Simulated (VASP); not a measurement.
# GaSe (P6_3/mmc) in VASP: further runs

Aim: see how the results for GaSe move with the level of theory and the settings. Levels: LDA, PBE, PBEsol, RPBE, revPBE. Tasks: band structure.

Everything below comes from runs of VASP 6.6.1. Logs are shortened: lines on timing, memory, paths and dates and some standing lists are left out, and cuts for length are marked.

**1. The structure**

Symmetry: P6_3/mmc, No. 194, hexagonal system. Conventional cell: a = 3.742 Å, b = 3.742 Å, c = 15.919 Å, α = 90.00°, β = 90.00°, γ = 120.00°. Se (site symmetry 3m) is surrounded by 3 Ga at 2.48 Å. Ga (site symmetry 3m) has 1 Ga at 2.32 Å and 3 Se at 2.48 Å as nearest neighbours.

**2. Band structure, LDA**

File INCAR:

```
ALGO = Fast
EDIFF = 1E-7
ENCUT = 520
ISIF = 2
ISMEAR = -1
LASPH = T
LCHARG = F
LREAL = F
LWAVE = F
NBANDS = 48
NELM = 60
PREC = Accurate
SIGMA = 0.05
```

File KPOINTS:

```
k-points
0
Gamma
  6 6 2
```

File POSCAR:

```
GaSe
1.0
    3.7420000000      0.0000000000      0.0000000000
   -1.8710000000      3.2406670610      0.0000000000
    0.0000000000      0.0000000000     15.9190000000
Se Ga
4 4
Direct
    0.6666666667      0.3333333333      0.4000000000
    0.3333333333      0.6666666667      0.9000000000
    0.6666666667      0.3333333333      0.1000000000
    0.3333333333      0.6666666667      0.6000000000
    0.6666666667      0.3333333333      0.8230000000
    0.3333333333      0.6666666667      0.3230000000
    0.6666666667      0.3333333333      0.6770000000
    0.3333333333      0.6666666667      0.1770000000
```

File KPOINTS_OPT:

```
path GMKGALHA,LM,KH
20
line-mode
reciprocal
 0.0000000000  0.0000000000  0.0000000000  G
 0.5000000000  0.0000000000  0.0000000000  M

 0.5000000000  0.0000000000  0.0000000000  M
 0.3333333333  0.3333333333  0.0000000000  K

 0.3333333333  0.3333333333  0.0000000000  K
 0.0000000000  0.0000000000  0.0000000000  G

 0.0000000000  0.0000000000  0.0000000000  G
 0.0000000000  0.0000000000  0.5000000000  A

 0.0000000000  0.0000000000  0.5000000000  A
 0.5000000000  0.0000000000  0.5000000000  L

 0.5000000000  0.0000000000  0.5000000000  L
 0.3333333333  0.3333333333  0.5000000000  H

 0.3333333333  0.3333333333  0.5000000000  H
 0.0000000000  0.0000000000  0.5000000000  A

 0.5000000000  0.0000000000  0.5000000000  L
 0.5000000000  0.0000000000  0.0000000000  M

 0.3333333333  0.3333333333  0.0000000000  K
 0.3333333333  0.3333333333  0.5000000000  H
```

Potentials or basis: VASP PAW LDA potentials, release 64 (Se, Ga_d).

Command:

```bash
$ cat potpaw_LDA.64/Se/POTCAR potpaw_LDA.64/Ga_d/POTCAR > POTCAR
$ mpirun -np 1 vasp_std > vasp.out
```

OUTCAR:

```text
EDIFF = 1E-7
   ENCUT = 520
   ISIF = 2
   ISMEAR = -1
   LASPH = T
   LREAL = F
   NELM = 60
   PREC = Accurate

 ion  position               nearest neighbor table
   1  0.667  0.333  0.400-   6 2.48   6 2.48   6 2.48
   2  0.333  0.667  0.900-   5 2.48   5 2.48   5 2.48
   3  0.667  0.333  0.100-   8 2.48   8 2.48   8 2.48
   4  0.333  0.667  0.600-   7 2.48   7 2.48   7 2.48
   5  0.667  0.333  0.823-   7 2.32   2 2.48   2 2.48   2 2.48
   6  0.333  0.667  0.323-   8 2.32   1 2.48   1 2.48   1 2.48
   7  0.667  0.333  0.677-   5 2.32   4 2.48   4 2.48   4 2.48
   8  0.333  0.667  0.177-   6 2.32   3 2.48   3 2.48   3 2.48

  LATTYP: Found a hexagonal cell.
 ALAT       =     3.7420000000
 C/A-ratio  =     4.2541421700

  Lattice vectors:

 A1 = (   3.7420000000,   0.0000000000,   0.0000000000)
 A2 = (  -1.8710000000,   3.2406670610,   0.0000000000)
 A3 = (   0.0000000000,   0.0000000000,  15.9190000000)

Analysis of symmetry for initial positions (statically):
=====================================================================
 Subroutine PRICEL returns:
 Original cell was already a primitive cell.

 Routine SETGRP: Setting up the symmetry group for a
 hexagonal supercell.

 Subroutine GETGRP returns: Found 24 space group operations
 (whereof 12 operations were pure point group operations)
 out of a pool of 24 trial point group operations.

The static configuration has the point symmetry D_3d.
 The point group associated with its full space group is D_6h.

Analysis of symmetry for dynamics (positions and initial velocities):
=====================================================================
 Subroutine PRICEL returns:
 Original cell was already a primitive cell.

 Routine SETGRP: Setting up the symmetry group for a
 hexagonal supercell.

 Subroutine GETGRP returns: Found 24 space group operations
 (whereof 12 operations were pure point group operations)
 out of a pool of 24 trial point group operations.

The dynamic configuration has the point symmetry D_3d.
 The point group associated with its full space group is D_6h.

 Subroutine INISYM returns: Found 24 space group operations
 (whereof 12 operations are pure point group operations),
 and found     1 'primitive' translations

----------------------------------------------------------------------------------------

                                     Primitive cell

  volume of cell :     193.0430

  direct lattice vectors                    reciprocal lattice vectors
     3.742000000  0.000000000  0.000000000     0.267236772  0.154289222  0.000000000
    -1.871000000  3.240667061  0.000000000     0.000000000  0.308578444  0.000000000
     0.000000000  0.000000000 15.919000000     0.000000000  0.000000000  0.062818016

  length of vectors
     3.742000000  3.742000000 15.919000000     0.308578444  0.308578444  0.062818016

  position of ions in fractional coordinates (direct lattice)
     0.666666667  0.333333333  0.400000000
     0.333333333  0.666666667  0.900000000
     0.666666667  0.333333333  0.100000000
     0.333333333  0.666666667  0.600000000
     0.666666667  0.333333333  0.823000000
     0.333333333  0.666666667  0.323000000
     0.666666667  0.333333333  0.677000000
     0.333333333  0.666666667  0.177000000

  ion indices of the primitive-cell ions
   primitive index   ion index
                 1           1
                 2           2
                 3           3
                 4           4
                 5           5
                 6           6
                 7           7
                 8           8

----------------------------------------------------------------------------------------

 KPOINTS: k-points

Automatic generation of k-mesh.
 Grid dimensions read from file:
 generate k-points for:    6    6    2

 Generating k-lattice:

  Cartesian coordinates                     Fractional coordinates (reciprocal lattice)
     0.044539462  0.025714870  0.000000000     0.166666667  0.000000000  0.000000000
     0.000000000  0.051429741  0.000000000     0.000000000  0.166666667  0.000000000
     0.000000000  0.000000000  0.031409008     0.000000000  0.000000000  0.500000000

  Length of vectors
     0.051429741  0.051429741  0.031409008

  Shift w.r.t. Gamma in fractional coordinates (k-lattice)
     0.000000000  0.000000000  0.000000000

 Subroutine IBZKPT returns following result:
 ===========================================

 Found     14 irreducible k-points:

 Following reciprocal coordinates:
            Coordinates               Weight
  0.000000  0.000000  0.000000      1.000000
  0.166667  0.000000  0.000000      6.000000
  0.333333  0.000000  0.000000      6.000000
  0.500000  0.000000  0.000000      3.000000
  0.166667  0.166667  0.000000      6.000000
  0.333333  0.166667  0.000000     12.000000
  0.333333  0.333333  0.000000      2.000000
  0.000000  0.000000  0.500000      1.000000
  0.166667  0.000000  0.500000      6.000000
  0.333333  0.000000  0.500000      6.000000
  0.500000  0.000000  0.500000      3.000000
  0.166667  0.166667  0.500000      6.000000
  0.333333  0.166667  0.500000     12.000000
  0.333333  0.333333  0.500000      2.000000
   k-points           NKPTS =     14   k-points in BZ     NKDIM =     14   number of bands    NBANDS=     48
   number of dos      NEDOS =    301   number of ions     NIONS =      8
   total plane-waves  NPLWV =  94080
   dimension x,y,z NGX =    28 NGY =   28 NGZ =  120
   dimension x,y,z NGXF=    56 NGYF=   56 NGZF=  240
   ions per type =               4   4
   NGX,Y,Z   is equivalent  to a cutoff of  12.44, 12.44, 12.53 a.u.
   NGXF,Y,Z  is equivalent  to a cutoff of  24.88, 24.88, 25.06 a.u.
 SYSTEM =  unknown system
   PREC   = accura    normal or accurate (medium, high low for compatibility)
   ISTART =      0    job   : 0-new  1-cont  2-samecut
   ICHARG =      2    charge: 1-file 2-atom 10-const
   ISPIN  =      1    spin polarized calculation?
   LNONCOLLINEAR =      F non collinear calculations
   LSORBIT =      F    spin-orbit coupling
   LASPH  =      T    aspherical Exc in radial PAW
   ENCUT  =  520.0 eV  38.22 Ry    6.18 a.u.   6.96  6.96 29.60*2*pi/ulx,y,z
   NELM   =     60;   NELMIN=  2; NELMDL= -5     # of ELM steps
   EDIFF  = 0.1E-06   stopping-criterion for ELM
   LREAL  =      F    real-space projection
   EDIFFG = 0.1E-05   stopping-criterion for IOM
   NSW    =      0    number of steps for IOM
   IBRION =     -1    ionic relax: 0-MD 1-quasi-New 2-CG
   NFREE  =      0    steps in history (QN), initial steepest desc. (CG)
   ISIF   =      2    stress and relaxation
   ISYM   =      2    0-nonsym 1-usesym 2-fastsym
   POTIM  = 0.5000    time-step for ionic-motion
   TEBEG  =    0.0;   TEEND  =   0.0 temperature during run
   PSTRESS=    0.0 pullay stress
   NELECT =      76.0000    total number of electrons
   NUPDOWN=      -1.0000    fix difference up-down
   EMIN   =  10.00;   EMAX   =-10.00  energy-range for DOS
   EFERMI =   0.00;   METHOD = LEGACY
   ISMEAR =    -1;   SIGMA  =   0.05  broadening in eV -4-tet -1-fermi 0-gaus
   EFERMI_NEDOS =   21; number of points for ismear=-14 and -15
   IALGO  =     68    algorithm
   IMIX   =      4    mixing-type and parameters
     AMIX     =   0.40;   BMIX     =  1.00
     AMIX_MAG =   1.60;   BMIX_MAG =  1.00
  volume/ion in A,a.u.               =      24.13       162.84
  Fermi-wavevector in a.u.,A,eV,Ry     =   1.199853  2.267393 19.587589  1.439647
  Thomas-Fermi vector in A             =   2.335705
   LORBIT       =      0    0 simple, 1 ext, 2 COOP (PROOUT), +10 PAW based schemes
   GGA     = CA    functional components
   LHFCALC =     F    Hartree Fock is set to
   AEXX    =    0.0000 exact exchange contribution
   IVDW    =     0    specifies the selected vdW correction
   LEPSILON=     F    determine dielectric tensor
   LRPA    =     F    only Hartree local field effects (RPA)
 non-spin polarized calculation
 RMM-DIIS sequential band-by-band and
  energy-cutoff  :      520.00
  volume of cell :      193.04
 maximum number of plane-waves:      5220
 NGX is ok and might be reduce to    28
   NGX = 13   NGY = 13   NGZ = 59

 number of electron      76.0000019 magnetization

 Free energy of the ion-electron system (eV)
  ---------------------------------------------------
  ext. energy  EPLUGINS =         0.00000000
  ---------------------------------------------------
  free energy    TOTEN  =       -35.23582006 eV

  energy without entropy =      -35.23581800  energy(sigma->0) =      -35.23581903

 E-fermi :   3.7865     XC(G=0):  -9.6944

 val. band max:        3.3039481438   @ k =   0.0000   0.0000   0.0000
 cond. band min:       4.2927804747   @ k =   0.0000   0.0000   0.0000
 fundamental gap:      0.9888323309
 Fermi energy:         3.7864770286

 k-point     1 :       0.0000    0.0000    0.0000
  band No.  band energies     occupation
      1     -12.0263      2.00000
      2     -12.0262      2.00000
      3     -11.8396      2.00000
      4     -11.8396      2.00000
      5     -11.8395      2.00000
      6     -11.8395      2.00000
[... 40 lines left out ...]
     47       8.8276      0.00000
     48       8.9658      0.00000

 k-point     2 :       0.1667    0.0000    0.0000
  band No.  band energies     occupation
      1     -12.0224      2.00000
      2     -12.0222      2.00000
      3     -11.8980      2.00000
      4     -11.8922      2.00000
      5     -11.8405      2.00000
      6     -11.8404      2.00000
[... 40 lines left out ...]
     47       8.0256      0.00000
     48       8.5213      0.00000

 k-point     3 :       0.3333    0.0000    0.0000
  band No.  band energies     occupation
      1     -12.0172      2.00000
      2     -12.0167      2.00000
      3     -11.9760      2.00000
      4     -11.9696      2.00000
      5     -11.8593      2.00000
      6     -11.8530      2.00000
[... 550 lines left out ...]
     47       8.2189      0.00000
     48       8.2196      0.00000

 k-point    14 :       0.3333    0.3333    0.5000
  band No.  band energies     occupation
      1     -12.0105      2.00000
      2     -12.0105      2.00000
      3     -12.0034      2.00000
      4     -12.0034      2.00000
      5     -11.8903      2.00000
      6     -11.8903      2.00000
[... 40 lines left out ...]
     47       9.3354      0.00000
     48       9.3391      0.00000

------------------------ aborting loop because EDIFF is reached ----------------------------------------

  FORCE on cell =-STRESS in cart. coord.  units (eV):
  Direction    XX          YY          ZZ          XY          YZ          ZX
  --------------------------------------------------------------------------------------
  -------------------------------------------------------------------------------------
  Total       -2.8956800     -2.8956800      0.0137810      0.0000000      0.0000000      0.0000000
  in kB      -24.0329544    -24.0329544      0.1143762      0.0000000      0.0000000      0.0000000
  external PRESSURE =     -15.9838442 kB  Pullay stress =       0.0000000 kB

 VOLUME and BASIS-vectors are now :
 -----------------------------------------------------------------------------
  energy-cutoff  :      520.00
  volume of cell :      193.04
      direct lattice vectors                 reciprocal lattice vectors
     3.742000000  0.000000000  0.000000000     0.267236772  0.154289222  0.000000000
    -1.871000000  3.240667061  0.000000000     0.000000000  0.308578444  0.000000000
     0.000000000  0.000000000 15.919000000     0.000000000  0.000000000  0.062818016

 POSITION                                       TOTAL-FORCE (eV/Angst)
 -----------------------------------------------------------------------------------
      1.87100      1.08022      6.36760         0.000000      0.000000     -0.539844
     -0.00000      2.16044     14.32710        -0.000000      0.000000     -0.539844
      1.87100      1.08022      1.59190         0.000000     -0.000000      0.539844
     -0.00000      2.16044      9.55140        -0.000000     -0.000000      0.539844
      1.87100      1.08022     13.10134        -0.000000      0.000000      1.226179
     -0.00000      2.16044      5.14184         0.000000     -0.000000      1.226179
      1.87100      1.08022     10.77716         0.000000      0.000000     -1.226179
     -0.00000      2.16044      2.81766         0.000000     -0.000000     -1.226179
 -----------------------------------------------------------------------------------
    total drift:                               -0.000000      0.000000      0.000000

  FREE ENERGIE OF THE ION-ELECTRON SYSTEM (eV)
  ---------------------------------------------------
  free  energy   TOTEN  =       -35.2358200560 eV

  energy  without entropy=      -35.2358180041  energy(sigma->0) =      -35.23581903
```

Wall time 12 min (1 thread of AMD EPYC 9R45 (Zen 5), shared host); peak memory 0.31 GiB.

What came out:

```
Free energy             : -35.2358 eV
Pressure                : -1.6 GPa
Largest force           : 1.226 eV/Å
Band gap on the k mesh  : 0.99 eV, direct
Band gap along the path : 0.99 eV, direct
```

Forces in eV/Å, atoms in the order of the input:
```
Se   0.000  0.000 -0.540
Se   0.000  0.000 -0.540
Se   0.000  0.000  0.540
Se   0.000  0.000  0.540
Ga   0.000  0.000  1.226
Ga   0.000  0.000  1.226
Ga   0.000  0.000 -1.226
Ga   0.000  0.000 -1.226
```

Levels at the corners of the path, in eV from the valence-band top:
| point | band 35 | band 36 | band 37 | band 38 | band 39 | band 40 | band 41 | band 42 |
| --- | --- | --- | --- | --- | --- | --- | --- | --- |
| Γ | -1.05 | -0.91 | -0.91 | 0.00 | 0.99 | 2.07 | 2.34 | 2.41 |
| M | -2.32 | -2.14 | -2.09 | -1.94 | 1.08 | 1.18 | 1.81 | 1.96 |
| M | -2.32 | -2.14 | -2.09 | -1.94 | 1.08 | 1.18 | 1.81 | 1.96 |
| K | -2.34 | -2.34 | -2.17 | -2.17 | 1.23 | 1.86 | 2.73 | 2.73 |
| K | -2.34 | -2.34 | -2.17 | -2.17 | 1.23 | 1.86 | 2.73 | 2.73 |
| Γ | -1.05 | -0.91 | -0.91 | 0.00 | 0.99 | 2.07 | 2.34 | 2.41 |
| Γ | -1.05 | -0.91 | -0.91 | 0.00 | 0.99 | 2.07 | 2.34 | 2.41 |
| A | -0.95 | -0.95 | -0.93 | -0.93 | 1.68 | 1.68 | 2.37 | 2.37 |
| A | -0.95 | -0.95 | -0.93 | -0.93 | 1.68 | 1.68 | 2.37 | 2.37 |
| L | -2.24 | -2.24 | -2.17 | -2.17 | 1.38 | 1.38 | 1.61 | 1.61 |
| L | -2.24 | -2.24 | -2.17 | -2.17 | 1.38 | 1.38 | 1.61 | 1.61 |
| H | -2.74 | -2.74 | -1.91 | -1.91 | 1.50 | 1.50 | 2.51 | 2.51 |
| H | -2.74 | -2.74 | -1.91 | -1.91 | 1.50 | 1.50 | 2.51 | 2.51 |
| A | -0.95 | -0.95 | -0.93 | -0.93 | 1.68 | 1.68 | 2.37 | 2.37 |
| L | -2.24 | -2.24 | -2.17 | -2.17 | 1.38 | 1.38 | 1.61 | 1.61 |
| M | -2.32 | -2.14 | -2.09 | -1.94 | 1.08 | 1.18 | 1.81 | 1.96 |
| K | -2.34 | -2.34 | -2.17 | -2.17 | 1.23 | 1.86 | 2.73 | 2.73 |
| H | -2.74 | -2.74 | -1.91 | -1.91 | 1.50 | 1.50 | 2.51 | 2.51 |

Caveat: forces of over 1 eV/Å show positions far from the minimum, so gaps and moduli don't describe the material at rest. As with any semilocal functional, this LDA gap is likely too small.

(Continued in part 2 of 2.)
